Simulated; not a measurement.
Density of states of NaIn (Fd-3m, a = 7.467 Å, b = 7.467 Å, c = 7.467 Å, α = 90.00°, β = 90.00°, γ = 90.00°), in states per eV and primitive cell, averaged over bins of 0.5 eV. Theory: DFT PBE, scalar-relativistic, plane waves, PAW.

Settings: cutoff 420 eV, Γ-centred mesh 10×10×10 on the computed 4-atom cell, Gaussian smearing of 0.10 eV; no spin polarisation.

The cell is relaxed at this level. The states (both spins) are summed by tetrahedra on a 15×15×15 mesh at the self-consistent density. Energies are bin centres; the table starts no lower than −8 eV and ends at 6 eV, or lower where the solved bands end.

It is a metal at this level.

```tsv
E − E_F (eV)	total	In 5p	In 5s	Na 3s
-7.60	0.35	0.02	0.19	0.14
-7.10	0.74	0.10	0.44	0.20
-6.60	1.28	0.26	0.83	0.17
-6.10	1.18	0.32	0.79	0.07
-5.60	0.45	0.14	0.30	0.01
-5.10	0.71	0.25	0.43	0.01
-4.60	1.49	0.62	0.78	0.08
-4.10	0.72	0.30	0.39	0.03
-3.60	0.45	0.18	0.25	0.01
-3.10	0.28	0.11	0.16	0.01
-2.60	1.31	0.95	0.16	0.18
-2.10	1.53	1.15	0.19	0.16
-1.60	1.95	1.63	0.17	0.12
-1.10	1.71	1.51	0.11	0.06
-0.60	1.29	1.18	0.06	0.02
-0.10	0.85	0.61	0.12	0.10
0.40	1.79	0.92	0.45	0.33
0.90	2.03	1.10	0.51	0.30
1.40	1.33	0.79	0.26	0.17
1.90	2.22	1.38	0.25	0.32
2.40	1.93	1.14	0.14	0.34
2.90	2.04	1.11	0.14	0.46
3.40	1.98	0.97	0.15	0.43
3.90	2.39	1.02	0.14	0.47
4.40	2.02	0.68	0.09	0.33
```

The columns after the total are the Löwdin projections on the occupied valence shells of the potentials. The rest of the total lies in shells that are empty in the free atom, which aren't projected, and between the atoms.

Cost: 1 run of about 0.85 core-minutes, on Intel Xeon Platinum 8488C (Sapphire Rapids) (shared hosts).